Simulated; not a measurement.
# CaGaSiH, settings compared

The command:

```bash
dft run input.yaml --threads 1 --pin off --max-ram 2560MiB --backend cpu --events-out ev --progress --plain --runs-dir out
```

Input:

```yaml
crystal:
  lattice:
    - [4.082997, 0.0, 0.0]
    - [-2.041499, 3.535983, 0.0]
    - [0.0, 0.0, 4.753367]
  atoms:
    - { symbol: H, position: [0.6667, 0.3333, 0.925] }
    - { symbol: Si, position: [0.3333, 0.6667, 0.4337] }
    - { symbol: Ga, position: [0.6667, 0.3333, 0.5568] }
    - { symbol: Ca, position: [0.0, 0.0, 0.0] }
  symmetry: { tolerance: 0.0003 }
kpoints:
  mp_grid: { grid: [5, 5, 4], shift: [0, 0, 0] }
magnetization:
  spin_polarized: false
scf:
  occupations: { method: fermi_dirac }
hamiltonian:
  pseudopotentials: { kind: paw }
  xc: pbe
basis:
  ecutwfc: 420
output:
  forces: true
  stress: true
  eigenvalues: true
```

Origin of the cell: a database entry, scaled a little.

The smearing width isn't typed, so it takes its default of 0.1 eV.

Output of this run (shortened):

```
SCF iter   1: F=—  HF=-6253.028262 eV  Δρ=2.69e-3  dr2=5.67e-3
SCF iter   2: F=—  HF=-6253.028063 eV  Δρ=1.57e-3  dr2=1.86e-3
SCF iter   3: F=—  HF=-6253.028103 eV  Δρ=5.41e-4  dr2=2.35e-4
SCF iter   4: F=—  HF=-6253.027969 eV  Δρ=1.62e-4  dr2=2.84e-5
SCF iter   5: F=—  HF=-6253.027957 eV  Δρ=7.67e-5  dr2=4.91e-6
SCF iter   6: F=—  HF=-6253.027959 eV  Δρ=1.67e-5  dr2=1.92e-7
SCF iter   7: F=-6253.027959 eV  HF=-6253.027959 eV  Δρ=3.81e-6  dr2=1.64e-8
SCF 1 converged in 7 iterations: F = -6253.027959 eV  dr2 = 1.64e-8
SCF converged after 7 iterations
Free energy (F): -6253.027959 eV
Harris-Foulkes:  -6253.027959 eV  (|F-HF|=5.36e-9)
Internal energy: -6253.022800 eV  (E = F + TS)
E sigma→0 (E₀):  -6253.025379 eV
Entropy (-TS):   -0.005158 eV (-1.290 meV/atom)
Fermi energy:    8.163688 eV
--- Per-component energies (eV) ---
  E_band       = -186.781521
  E_kinetic    = 448.114571
  E_local      = -2893.586643  (includes V_loc(G=0)·N_el)
  E_nonlocal   = 514.153167
  E_hartree    = 1254.915174
  E_xc         = -271.520440
  E_vxc        = -288.968887  (∫ρ·V_xc dr)
  E_paw        = -3358.963862  (= ΣΔE_a)
  E_vpaw       = -476.323226  (= ΣTr[D̂ρ^β])
  E_aug_tail   = -0.001357  (compensation charges beyond the density's cutoff)
  E_ewald      = -1946.133411
  E_smearing   = -0.005158  (= −TS)
  Σ components = -6253.027959   (vs F -6253.027959, Δ=0.00e0)
--- Forces (eV/Å), atoms counted from 1 ---
  atom   1  H     -0.000000    -0.000000     0.044378
  atom   2  Si     0.000000     0.000000    -0.002032
  atom   3  Ga    -0.000000     0.000000    -0.043770
  atom   4  Ca     0.000000    -0.000000     0.001406
  max |Σ_I F_I| component: 1.74e-5 eV/Å
--- Stress (GPa, compression-positive) ---
        0.671715      -0.000000      -0.000000
       -0.000000       0.671715      -0.000000
        0.000000      -0.000000       0.033461
  P = ⅓ Tr σ = 0.4590 GPa (4.590 kbar)
```

The same input was run again with these changes:

1. `kpoints.mp_grid.grid` [5, 5, 4] → [8, 8, 6]
2. `scf.occupations.method` fermi_dirac → tetrahedron_uncorrected
3. `scf.lower_state_search` default → full; `scf.occupations.method` fermi_dirac → methfessel_paxton; `scf.occupations.width` default → 0.005
4. `scf.occupations` { method: fermi_dirac } → { method: fixed }; `scf.max_iter` default → 80

```
 run        end  SCF iterations  P (GPa)  max force component (eV/Å)  moment (μB)  ΔE(σ→0) (meV/atom)
base  converged               7     0.46                       0.044            –                   0
   1  converged               8     0.48                       0.046            –               -9.10
   2  converged               7     0.46                       0.043            –               -0.26
   3  converged               7     0.46                       0.043            –               -0.26
   4  converged               7     0.46                       0.043            –               -0.26
```

Energies are compared only where functional, datasets, charge and starting cell are the same.

Time of the base run: 2.8 s on 1 thread of Arm Neoverse V1 (shared host), peak memory 0.32 GiB, from the program's own first density.
